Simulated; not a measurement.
Wanted: the native input for a run.

| Quantity | Value |
| --- | --- |
| Task | relaxation of cell and atoms |
| Functional | BLYP |
| Dispersion | D4 |
| Potentials or basis | built-in PAW |
| Cutoff | 420 eV (not typed: the program's choice for these potentials) |
| k mesh | 7 × 7 × 4 |
| Occupations | fermi-dirac, width 0.05 eV |
| Spin | no spin polarisation |

Crystal: BiClO.

```
CELL_PARAMETERS angstrom
3.88551 0.00000 0.00000
0.00000 3.88551 0.00000
0.00000 0.00000 7.34890
ATOMIC_POSITIONS crystal
Bi 0.00000 0.50000 0.67096
Bi 0.50000 0.00000 0.32904
Cl 0.50000 0.00000 0.85280
Cl 0.00000 0.50000 0.14720
O 0.50000 0.50000 0.50000
O 0.00000 0.00000 0.50000
```

One way to write it, as run:

input.yaml

```yaml
crystal:
  lattice:
    - [3.88551, 0.0, 0.0]
    - [0.0, 3.88551, 0.0]
    - [0.0, 0.0, 7.3489]
  atoms:
    - { symbol: Bi, position: [0.0, 0.5, 0.67096] }
    - { symbol: Bi, position: [0.5, 0.0, 0.32904] }
    - { symbol: Cl, position: [0.5, 0.0, 0.8528] }
    - { symbol: Cl, position: [0.0, 0.5, 0.1472] }
    - { symbol: O, position: [0.5, 0.5, 0.5] }
    - { symbol: O, position: [0.0, 0.0, 0.5] }
hamiltonian:
  xc: blyp
  pseudopotentials: { kind: paw }
  dispersion: d4
kpoints:
  mp_grid: { grid: [7, 7, 4] }
scf:
  occupations: { method: fermi_dirac, width: 0.05 }
output:
  forces: true
  stress: true
  eigenvalues: true
  write_density: true
  write_potential: true
  elf: true
  volumetric_format: npy
relax:
  f_tol: 0.01
  max_steps: 40
  cell: { stress_tol: 0.05 }
```

Potentials or basis: built-in PAW.

Command:

```sh
$ dft run input.yaml --threads 2 --pin off --max-ram 5632MiB --backend cpu --events-out ev --progress --plain --runs-dir out
```

It gave:

```yaml
Relaxed_volume: 18.97 Å³/atom
Relaxed_cell: a = 3.937 Å, b = 3.937 Å, c = 7.344 Å, α = 90.00°, β = 90.00°, γ = 90.00°
Space_group_after_relaxing_to_0.05_Å: P4/nmm (No. 129)
Energy_gained_by_relaxing: 8.3 meV/atom
Ionic_steps: 8
Pressure_after_relaxing: 0.0 GPa
Largest_force_after_relaxing: 0.003 eV/Å
Band_gap_on_the_k_mesh: 2.75 eV, indirect (least direct gap 3.01 eV)
```

Caveat: odd divisions of the mesh miss points on the zone boundary, where band edges often lie, so the gap on the mesh can be too wide; the plane-wave basis is chosen anew once the cell has moved, so the energies of steps on either side of that aren't comparable; spin-orbit coupling is left out, which as a rule narrows the gap of such compounds by several tenths of an eV; the PAW data sets come from PBE, with cores solved anew for the run's functional, which leaves a small shift of forces and pressure.

It took 35 s on 2 threads of Arm Neoverse V1 (shared host), peak memory 0.45 GiB.
